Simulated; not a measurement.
Input and command of a calculation (plane waves; scalar-relativistic PAW potentials unless the input names others):

```yaml
crystal:
  lattice:
    - [0.0, 2.6397399719, 2.6799390578]
    - [2.6799390578, 0.0, 2.6799390578]
    - [2.6799390578, 2.6397399719, 0.0]
  atoms:
    - { symbol: Co, position: [0.0, 0.0, 0.0] }
    - { symbol: Si, position: [0.25, 0.25, 0.25] }
    - { symbol: Si, position: [0.75, 0.75, 0.75] }
basis:
  ecutwfc: "40 Ry/bohr"
kpoints:
  mp_grid: { grid: [16, 16, 16] }
hamiltonian:
  xc: pbe
scf:
  occupations: { method: gaussian, width: 0.15 }
  max_iter: 50
output:
  forces: true
  eigenvalues: true
  stress: true
```

```bash
dft run input.yaml --threads 1 --pin off --max-ram 2560MiB --backend cpu --events-out ev --progress --plain --runs-dir out
```

Task: What is wrong with this input?

Result: The program refuses it, because of a cutoff in the wrong unit (basis.ecutwfc: 420 → "40 Ry/bohr"). With the sound run's settings it is accepted.

Abridged log:
```
Error: YAML parse error: error: line 11 column 12: unknown unit factor `Ry/bohr`
  --> <input>:11:12
   |
 9 |     - { symbol: Si, position: [0.75, 0.75, 0.75] }
10 | basis:
11 |   ecutwfc: "40 Ry/bohr"
   |            ^ unknown unit factor `Ry/bohr`
12 | kpoints:
13 |   mp_grid: { grid: [16, 16, 16] }
   |
```